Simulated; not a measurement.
# Cs₂ThCl₆

Method: r²SCAN, scalar-relativistic; no spin polarisation; PAW, 500 eV, Γ-centred 4×4×4 mesh, 0.05 eV Gaussian smearing; PAW files: the program's generated set soft_2.

```
CELL_PARAMETERS angstrom
7.64491 0.00000 0.00000
-3.82245 6.62068 0.00000
0.00000 0.00000 6.09693
ATOMIC_POSITIONS crystal
Cs 0.33333 0.66667 0.73282
Cs 0.66667 0.33333 0.26718
Th 0.00000 0.00000 0.00000
Cl 0.16986 0.83014 0.24153
Cl 0.16986 0.33973 0.24153
Cl 0.66027 0.83014 0.24153
Cl 0.83014 0.16986 0.75847
Cl 0.33973 0.16986 0.75847
Cl 0.83014 0.66027 0.75847
```

The chain of runs began from a cell as deposited in COD, expanded in volume.

```
Space group                                           : P-3m1 (No. 164)
Volume                                                : 34.29 Å³/atom
Band gap                                              : 5.21 eV
Smallest direct gap                                   : 5.25 eV
Formation energy from the elements (0 K, uncorrected) : -2.50 eV/atom
Elastically stable                                    : yes
```

Task: Estimate the f electrons (orthogonalised atomic orbitals) at this level of theory (r²SCAN).

Result: Th 0.69.

Task: Fill in the bulk modulus (Birch–Murnaghan) (r²SCAN).

Result: 13.7 GPa.

Shannon's ionic radii give a check on the bond lengths: Cs⁺ with 12 neighbours 1.88 Å + Cl⁻ 1.81 Å (six-fold value) = 3.69 Å against a computed mean of 3.78 Å; Th⁴⁺ with 6 neighbours 0.94 Å + Cl⁻ 1.81 Å (six-fold value) = 2.75 Å against a computed mean of 2.69 Å. Sums and bonds agree within 3 %, so ion sizes set the bond lengths.

Formal charges Cs⁺, Th⁴⁺, Cl⁻ balance and leave closed shells on every ion, so a band insulator is expected, and the gap is 5.21 eV.

**What was measured.** A cell as deposited of trigonal Cs2ThCl6 (space group P-3m1), temperature not stated, from the Crystallography Open Database (1956), has a, c = 7.614, 6.038 Å and 33.68 Å³/atom.

**Against experiment.** r²SCAN gives 7.645, 6.097 Å and 34.29 Å³/atom, +1.8 % in volume (+0.6 % in length) from the database's cell. The static lattice lacks zero-point motion and thermal expansion, roughly 2.6 to 6.6 % in volume at 300 K (room temperature assumed) by Grüneisen's rule, γ·3k_BT/(B0·V0) with γ of 1 to 2.5, so this level's own overestimate is larger than the figure, nearer 4 to 8 %. Spin–orbit coupling, left out, also moves the volume of such heavy elements' compounds.

Kohn–Sham gaps of semilocal functionals lie under measured ones, often by a third or more. These numbers lack spin–orbit coupling.

Wall-clock times with 9 atoms in the input, where recorded: r2SCAN fixed-volume relaxation (5 runs), 14 to 17 s each; r2SCAN single point, 20 s; r2SCAN elastic-constant run, 3.3 min. They ran on 8 threads (processor not recorded). The times give a sense of scale, and aren't a controlled comparison. The program was a development build.
